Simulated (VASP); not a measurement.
## GdB2 under changes of volume

One of the cells (12.669 Å³/atom); the others are scaled copies at fixed shape and fractional positions:

```xyz
3
Lattice="3.3239 0.0000 0.0000 -1.6619 2.8786 0.0000 0.0000 0.0000 3.9722" Properties=species:S:1:pos:R:3 pbc="T T T"
Gd    0.0000    0.0000    0.0000
B     0.0000    1.9191    1.9861
B     1.6619    0.9595    1.9861
```

The cell comes from a database or a generator and needn't be the stable form of this composition.

- Program: VASP 6.6.1
- Functional: PBE
- Potentials or basis: VASP PAW PBE potentials, release 64 (Gd, B)
- Cutoff: 520 eV
- k mesh: 9 × 9 × 7
- Occupations: fermi-dirac, width 0.05 eV
- Spin: collinear spin, ferromagnetic start
- Starting moments: [7.0, 0.0, 0.0] μB

| volume (Å³/atom) | energy over the lowest point (meV/atom) | pressure (GPa) | moment (μB per cell) |
| --- | --- | --- | --- |
| 11.675 | 19.46 | 9.6 | 7.23 |
| 11.923 | 7.05 | 6.1 | 7.23 |
| 12.172 | 0.00 | 2.7 | 7.22 |
| 12.669 | ? | ? | ? |
| 12.917 | 7.15 | -5.7 | 7.20 |
| 13.165 | 17.61 | -8.1 | 7.19 |

Task: What does the run at 12.669 Å³/atom give?

Result: Energy over the lowest point 0.45 meV/atom; pressure -3.2 GPa; moment 7.21 μB per cell.

Worked out: A Birch-Murnaghan fit of order 3 (a polynomial in V^(-2/3)) to the other rows has its minimum at 12.40 Å³/atom with B0 = V·E''(V) = 147 GPa and B' = 3.4 at fixed shape and positions, which overstates the stiffness. It gives 0.48 meV/atom at 12.669 Å³/atom, against the run's 0.45, and -dE/dV = -3.0 GPa, against -3.2. A straight line through the other rows of the moment, of slope -0.0279 μB per Å³/atom, gives 7.21 μB, against the run's 7.21.

Energies are extrapolated to zero smearing.

Caveats: a cell with one magnetic atom can't hold antiferromagnetic order, which such compounds often take; without U or exact exchange the f levels are misplaced, which can shift volumes.

Cost: 6 timed runs behind this (PBE equation of state; inputs of 3 atoms) took 2.3 to 5.1 min of wall time each (median 3 min), on one MPI rank of AMD EPYC 9R45 (Zen 5). Launch command: `mpirun -np 1 vasp_std > vasp.out`. The hosts were shared with other jobs.
